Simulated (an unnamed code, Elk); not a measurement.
**LiCl: Kohn–Sham core eigenvalues**

```yaml
crystal:
  lattice:
    - [0.00000, 2.56476, 2.56476]
    - [2.56476, 0.00000, 2.56476]
    - [2.56476, 2.56476, 0.00000]
  atoms:
    - { symbol: Li, position: [0.00000, 0.00000, 0.00000] }
    - { symbol: Cl, position: [0.50000, 0.50000, 0.50000] }
```

Atom numbers follow the list: Li1, Cl2.

The conventional cell has a = 5.130 Å, b = 5.130 Å, c = 5.130 Å, α = 90.00°, β = 90.00°, γ = 90.00°. Li (atom 1) is surrounded by 6 Cl at 2.56 Å. Cl (atom 2) is surrounded by 6 Li at 2.56 Å.

The cell is COD entry 1011314, as deposited and not checked against the literature; nothing was relaxed. It is an old determination, and later ones may differ.

Computed with DFT, PBE, all-electron APW+lo, Dirac cores, scalar-relativistic bands in Elk 11.2.3 with local patches.

The runs use a Γ-centred 9×9×9 k mesh, Fermi–Dirac smearing of 0.0272 eV, R·Kmax = 8 on the mean sphere radius, lmax = 10, no spin polarisation; Elk's stock basis has no local orbital for empty d or f shells, so empty levels can lie too high; the unnamed code's LAPW agrees with Elk's plain run of this crystal within 0.15 eV in the gap (where the two part, Elk's levels and gaps are left out).

Levels are Kohn–Sham eigenvalues in eV below the valence-band top. Cores are solved by the Dirac equation on point nuclei, without Breit or QED terms; the bands are scalar-relativistic. These are initial-state values: measured binding energies are usually larger (except deep s levels of the heaviest atoms), while splittings and shifts carry over better.

Question: List the core levels of Cl2.

Answer: 1s 2742.1, 2s 243.82, 2p1/2 183.87, 2p3/2 182.18.

Question: What are the spin–orbit splittings of the core shells of Cl2?

Answer: 2p 1.7 eV.

Shifts from these values (positive: deeper below the valence-band top) under changes of the run:

```csv
change,Cl2 1s (eV),Cl2 2p3/2 (eV)
functional AM05,-8.53,-0.20
volume scaled by 1.03,-0.02,-0.03
functional LDA,-9.36,-0.01
volume scaled by 0.9405,+0.03,+0.05
volume scaled by 0.97,+0.01,+0.02
```

Wall-clock times with 2 atoms in the input: unnamed code, 3.5 s, on one thread of Intel Xeon Platinum 8488C (Sapphire Rapids), where recorded. Some hosts were shared, so the times are rough. The unnamed code was a development build.
